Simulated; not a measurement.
## Co3S4: input and output of an SCF run

Co3S4 is taken as an experimental structure (space group Fd-3m), 14 atoms in the cell. Sizeable forces remain on the atoms, so the positions aren't those of the computed minimum. Source: COD entry 1011005; the sample's temperature and pressure aren't taken into account, and it need not be the stable phase.

These are results of DFT, PBE, PAW, plane waves, scalar-relativistic, not measurements.

Input file:

```yaml
crystal:
  lattice:
    - [0.0, 4.7005, 4.7005]
    - [4.7005, 0.0, 4.7005]
    - [4.7005, 4.7005, 0.0]
  atoms:
    - { symbol: Co, position: [0.5, 0.5, 0.5] }
    - { symbol: Co, position: [0.75, 0.75, 0.75] }
    - { symbol: Co, position: [0.125, 0.125, 0.125] }
    - { symbol: Co, position: [0.625, 0.125, 0.125] }
    - { symbol: Co, position: [0.125, 0.125, 0.625] }
    - { symbol: Co, position: [0.125, 0.625, 0.125] }
    - { symbol: S, position: [0.365, 0.365, 0.365] }
    - { symbol: S, position: [0.345, 0.885, 0.885] }
    - { symbol: S, position: [0.365, 0.365, 0.905] }
    - { symbol: S, position: [0.885, 0.345, 0.885] }
    - { symbol: S, position: [0.905, 0.365, 0.365] }
    - { symbol: S, position: [0.885, 0.885, 0.885] }
    - { symbol: S, position: [0.365, 0.905, 0.365] }
    - { symbol: S, position: [0.885, 0.885, 0.345] }
hamiltonian:
  xc: pbe
  pseudopotentials: { kind: paw }
basis:
  ecutwfc: 420
kpoints:
  mp_grid: { grid: [1, 1, 1] }
scf:
  occupations: { method: fermi_dirac, width: 0.05 }
  lower_state_search: "off"
  algorithm: density_mixing
  max_iter: 80
  mixing: {}
output:
  forces: true
  stress: true
```

Launched as:
```sh
dft run input.yaml --threads 2 --pin off --max-ram 5120MiB --backend cpu --events-out ev --progress --plain --runs-dir out
```

Output (shortened):

```
Pseudopotentials: kind: paw
Pseudopotential: Co, paw, valence charge 17, recommended cutoff 420 eV (normal), Co.paw
Pseudopotential: S, paw, valence charge 6, recommended cutoff 420 eV (normal), S.paw
Functional definition: PBE
Crystal: 14 atoms, lattice volume = 207.712 Å³
Basis set: ecut = 420 eV, 4015 PW (Γ), exchange–correlation on 90×90×90 points (8 copies of the dense FFT grid, shifted against one another)
Bands: 89, of which v1, the nominal top of the filled ones, is band 75 counted from 1 (74 counted from 0)
Symmetry: 48 space group operations
Space group: Fd-3m (ITA 227), of the structure as read, at distance tolerance 5.9e-5 Å
k-points: 1
Non-local potential: Co, projectors of the file, l = 0: 3, l = 1: 2, l = 2: 3, l = 3: 1
Non-local potential: S, projectors of the file, l = 0: 2, l = 1: 2, l = 2: 2
Initial density: superposition of atomic densities (neutral atoms: chi_scale 0, normalization atom), corrected by the library's trained network
Initial wavefunctions: pseudopotential atomic-orbital guess
Functional: x = pbe(κ = 0.804, μ = 0.2195149727645171), c = pbe(β = 0.06672455060314922)
SCF iter   1: F=—  HF=-37980.944512 eV  |F-HF|=—  |Δ(HF+E_count)|=         —  Δρ=5.25e-2  dr2=5.38e0  ethr=1.77e-3  ⟨swp⟩=6.0  Hψ=335  notcnv=0
preconditioner: auto → Resta (q_TF=auto, 2.584 Å⁻¹)  ε∞=14.9  [insulator: Δε(μ)=1.828 eV  Ē_g=6.975 eV  σ=0.050 eV  W_gap=1.00  n_scr=58 (ndim 8)  ℏωp=26.0 eV  f_vac=0.000  D(μ)=0.00/eV (n_scr^D=0)  ε∞_Penn≈14.9]
SCF iter   2: F=—  HF=-37980.545259 eV  |F-HF|=—  |Δ(HF+E_count)|=   3.99e-1  Δρ=1.73e-2  dr2=8.93e-1  ethr=1.77e-3  ⟨swp⟩=2.0  Hψ=111  notcnv=0
SCF iter   3: F=—  HF=-37980.445066 eV  |F-HF|=—  |Δ(HF+E_count)|=   1.00e-1  Δρ=4.42e-3  dr2=7.73e-2  ethr=5.95e-4  ⟨swp⟩=2.0  Hψ=94  notcnv=0  defer=3
SCF iter   4: F=—  HF=-37980.440436 eV  |F-HF|=—  |Δ(HF+E_count)|=   4.63e-3  Δρ=1.63e-3  dr2=3.07e-3  ethr=5.16e-5  ⟨swp⟩=2.0  Hψ=116  notcnv=0  defer=3
SCF iter   5: F=—  HF=-37980.441305 eV  |F-HF|=—  |Δ(HF+E_count)|=   8.69e-4  Δρ=3.77e-4  dr2=2.74e-4  ethr=2.05e-6  ⟨swp⟩=2.0  Hψ=154  notcnv=0
automatic band count: iteration 5 solves 86 bands in place of 89: the levels show a gap, and the empty bands left out lie too high to hold charge; the band table lists the bands solved (type scf.n_extra_bands for more)
SCF iter   6: F=—  HF=-37980.441362 eV  |F-HF|=—  |Δ(HF+E_count)|=   5.71e-5  Δρ=1.81e-4  dr2=8.30e-5  ethr=1.83e-7  ⟨swp⟩=2.0  Hψ=118  notcnv=0
SCF iter   7: F=—  HF=-37980.441459 eV  |F-HF|=—  |Δ(HF+E_count)|=   9.69e-5  Δρ=1.05e-4  dr2=1.78e-5  ethr=5.53e-8  ⟨swp⟩=2.0  Hψ=121  notcnv=0
SCF iter   8: F=—  HF=-37980.441461 eV  |F-HF|=—  |Δ(HF+E_count)|=   1.94e-6  Δρ=2.49e-5  dr2=1.01e-6  ethr=1.18e-8  ⟨swp⟩=2.0  Hψ=121  notcnv=0
SCF iter   9: F=-37980.441461 eV  HF=-37980.441461 eV  |F-HF|=2.52e-9  |Δ(HF+E_count)|=   3.31e-7  Δρ=7.58e-6  dr2=8.59e-8  ethr=6.67e-11  ⟨swp⟩=3.0  Hψ=361  notcnv=0
SCF 1 converged in 9 iterations: F = -37980.441461 eV  dr2 = 8.59e-8
  greatest PAW one-centre occupation: 1.000 electrons in one spin orbital (limit 2), on the Co atom at site 0 (counted from 0), in its partial waves of l = 1
SCF converged after 9 iterations
Free energy (F): -37980.441461 eV
Harris-Foulkes:  -37980.441461 eV  (|F-HF|=2.52e-9)
Internal energy: -37980.441451 eV  (E = F + TS)
E sigma→0 (E₀):  -37980.441456 eV
Entropy (-TS):   -0.000010 eV (-0.001 meV/atom)
Fermi energy:    11.258304 eV
--- Per-component energies (eV) ---
  E_band       = -2018.794685
  E_kinetic    = 3594.540577
  E_local      = -24745.671942  (includes V_loc(G=0)·N_el)
  E_nonlocal   = 2963.922203
  E_hartree    = 10545.218570
  E_xc         = -1730.338451
  E_vxc        = -1930.978072  (∫ρ·V_xc dr)
  E_paw        = -13904.390387  (= ΣΔE_a)
  E_vpaw       = -2991.024342  (= ΣTr[D̂ρ^β])
  E_aug_tail   = 0.000577  (compensation charges beyond the density's cutoff)
  E_ewald      = -14703.722597
  E_smearing   = -0.000010  (= −TS)
  E_closure    = -0.000000  (closes the sum)
  Σ components = -37980.441461   (vs F -37980.441461, Δ=0.00e0)
--- Forces (eV/Å), atoms counted from 1 ---
  atom   1  Co    -0.00000000    -0.00000000     0.00000000
  atom   2  Co    -0.00000000    -0.00000000    -0.00000000
  atom   3  Co    -0.00000000     0.00000000    -0.00000000
  atom   4  Co     0.00000000     0.00000000    -0.00000000
  atom   5  Co     0.00000000    -0.00000000    -0.00000000
  atom   6  Co    -0.00000000     0.00000000     0.00000000
  atom   7  S      0.10945204     0.10945204     0.10945204
  atom   8  S     -0.10945204     0.10945204     0.10945204
  atom   9  S     -0.10945204    -0.10945204     0.10945204
  atom  10  S      0.10945204    -0.10945204     0.10945204
  atom  11  S      0.10945204    -0.10945204    -0.10945204
  atom  12  S     -0.10945204    -0.10945204    -0.10945204
  atom  13  S     -0.10945204     0.10945204    -0.10945204
  atom  14  S      0.10945204     0.10945204    -0.10945204
  max |Σ_I F_I| component: 4.16e-17 eV/Å
--- Stress (GPa, compression-positive) ---
       -7.841833      -0.000000       0.000000
        0.000000      -7.841833       0.000000
       -0.000000       0.000000      -7.841833
  P = ⅓ Tr σ = -7.8418 GPa (-78.418 kbar)
```

Spin is off, though the compound may be magnetic. One k-point is far from converged for this cell: the case tests the SCF and predicts nothing for the material.

One setting is poor on purpose (one k-point (Gamma), no switch to direct minimisation), so the numbers aren't properties of the material.

The run took 1.1 s on 2 threads of Arm Neoverse V1, with other jobs on the host, peak memory 0.37 GiB.
